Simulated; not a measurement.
## LiAu: course of a relaxation

All numbers below come from DFT PBE, scalar-relativistic, plane waves, PAW. Run with 420 eV cutoff, 14×14×14 k-mesh, Gaussian smearing of 0.10 eV, no spin polarisation.

What was changed in LiAg: Ag → Au on all its sites, cell and atoms relaxed.

Spin–orbit coupling is left out, which can shift energies with elements as heavy as these.

Input:

```yaml
crystal:
  lattice:
    - [3.1084744022, 0.0, 0.0]
    - [0.0, 3.1084744022, 0.0]
    - [0.0, 0.0, 3.1084744022]
  atoms:
    - { symbol: Li, position: [0.5, 0.5, 0.5] }
    - { symbol: Au, position: [0.0, 0.0, 0.0] }
basis:
  ecutwfc: 420
kpoints:
  mp_grid: { grid: [14, 14, 14] }
hamiltonian:
  xc: pbe
scf:
  occupations: { method: gaussian, width: 0.1 }
output:
  forces: true
  stress: true
  eigenvalues: true
relax:
  adjacent_minimum: "off"
  f_tol: 0.01
  max_steps: 60
  cell: { stress_tol: 0.1 }
```

F is the free energy. Steps run on the plane waves of an earlier cell, but the last one, and at times one on the way, on a freshly chosen basis, so a repeated geometry can differ a little in energy.

Steps:

```tsv
step	F − F(1) (eV)	largest force component (eV/Å)	V (Å³/atom)	P (GPa)
1	0.0000	0.000	15.018	0.77
2	-0.0008	0.000	15.262	-0.15
3	-0.0009	0.000	15.222	0.00
4	-0.0010	0.000	15.222	-0.01
```

Relaxed structure:

```xyz
2
Lattice="3.1225 0.0000 0.0000 0.0000 3.1225 0.0000 0.0000 0.0000 3.1225" Properties=species:S:1:pos:R:3 pbc="T T T"
Li    1.5612    1.5612    1.5612
Au    0.0000    0.0000    0.0000
```

It takes space group Pm-3m (No. 221, cubic). The conventional cell has a = 3.122 Å, b = 3.122 Å, c = 3.122 Å, α = 90.00°, β = 90.00°, γ = 90.00°. Li (site symmetry m-3m) has 8 Au at 2.70 Å as nearest neighbours. Au (site symmetry m-3m) has 8 Li at 2.70 Å as nearest neighbours.

The run converged. The run took about 12 core-seconds.